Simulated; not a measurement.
**MnPd (P4/mmm): magnetic orders compared**

The task here is to estimate one member of a computed series from the others.

Method: DFT LDA, scalar-relativistic, plane waves, PAW.

**The structure to begin with**

It takes space group P4/mmm (No. 123, tetragonal). Conventional cell: a = 2.865 Å, b = 2.865 Å, c = 3.370 Å, α = 90.00°, β = 90.00°, γ = 90.00°. Mn (site symmetry 4/mmm) has 8 Pd at 2.64 Å and 4 Mn at 2.87 Å as nearest neighbours. Around Pd (site symmetry 4/mmm) lie 8 Mn at 2.64 Å and 4 Pd at 2.87 Å.

Coordinates:

```cif
data_structure
_symmetry_space_group_name_H-M 'P 1'
_symmetry_Int_Tables_number 1
_cell_length_a 2.8651
_cell_length_b 2.8651
_cell_length_c 3.3698
_cell_angle_alpha 90.000
_cell_angle_beta 90.000
_cell_angle_gamma 90.000
_cell_volume 27.66
loop_
_atom_site_label
_atom_site_type_symbol
_atom_site_fract_x
_atom_site_fract_y
_atom_site_fract_z
_atom_site_occupancy
Mn1 Mn 0.00000 0.00000 0.00000 1
Pd1 Pd 0.50000 0.50000 0.50000 1
```

An earlier run at LDA left this cell at 13.831 Å³/atom and 0.00 GPa (16×16×12 mesh).

Set-up of the first run:

Input file input.yaml:

```yaml
crystal:
  lattice:
    - [2.8650886804, 2.8650886804, 0.0]
    - [-2.8650886804, 2.8650886804, 0.0]
    - [0.0, 0.0, 3.3697905307]
  atoms:
    - { symbol: Mn, position: [0.0, 0.0, 0.0], spin: 3.5 }
    - { symbol: Pd, position: [0.5, 0.0, 0.5] }
    - { symbol: Mn, position: [0.5, 0.5, 0.0], spin: 3.5 }
    - { symbol: Pd, position: [1.0, 0.5, 0.5] }
basis:
  ecutwfc: 420
  ecutrho_ratio: 4
kpoints:
  mp_grid: { grid: [8, 8, 10] }
hamiltonian:
  xc: lda
scf:
  occupations: { method: gaussian, width: 0.05 }
  lower_state_search: "off"
output:
  forces: true
  stress: true
  eigenvalues: true
  populations: true
magnetization:
  spin_polarized: true
```

On the command line:

```bash
dft run input.yaml --threads 2 --pin off --max-ram 5120MiB --backend cpu --events-out ev --progress --plain --runs-dir out
```

Among the steps run: Ferromagnetic, larger cell; Antiferromagnetic, propagation vector (1/2, 1/2, 0); Antiferromagnetic, propagation vector (1/2, 1/2, 1/2); Antiferromagnetic, propagation vector (0, 0, 1/2); Antiferromagnetic, propagation vector (0, 1/2, 0); Antiferromagnetic, propagation vector (0, 1/2, 1/2); No spin polarisation.

One of the session's tables, all rows but one given; the rest of the session is left out.

It belongs to the step «The orders side by side». 

```
                                                order  above the lowest (meV/atom)  largest moment (μB)  pressure (GPa)
                                        ferromagnetic                        139.8                 3.69             0.0
  antiferromagnetic, propagation vector (1/2, 1/2, 0)                          0.0                 3.59            -4.8
antiferromagnetic, propagation vector (1/2, 1/2, 1/2)                            ?                    ?               ?
    antiferromagnetic, propagation vector (0, 0, 1/2)                        149.8                 3.63            -0.8
    antiferromagnetic, propagation vector (0, 1/2, 0)                         72.4                 3.59            -3.1
  antiferromagnetic, propagation vector (0, 1/2, 1/2)                        123.7                 3.58            -2.6
                                 no spin polarisation                        579.4                 0.00           -22.8
```

Estimate the missing values for antiferromagnetic, propagation vector (1/2, 1/2, 1/2).

The run gave: above the lowest (meV/atom): 42.8; largest moment (μB): 3.55; pressure (GPa): -4.4. In the column «above the lowest (meV/atom)» it lies between antiferromagnetic, propagation vector (1/2, 1/2, 0) (0.0) and antiferromagnetic, propagation vector (0, 1/2, 0) (72.4).

The first row is the run of the earlier session that started with parallel moments (-5342.8393 eV/atom).

To keep in mind: Only these orders were tried, at zero temperature; the one found in experiment may not be among them.

Wall time of the runs with 2 to 4 atoms in the input, where recorded: LDA single point (11 runs), 4.4 to 36 s each; LDA cell relaxation (2 runs), 1.7 to 5.2 min each. They ran on 2 threads of Arm Neoverse V1. Each time covers all that its run computed. The hosts were shared, and the program was a development build.
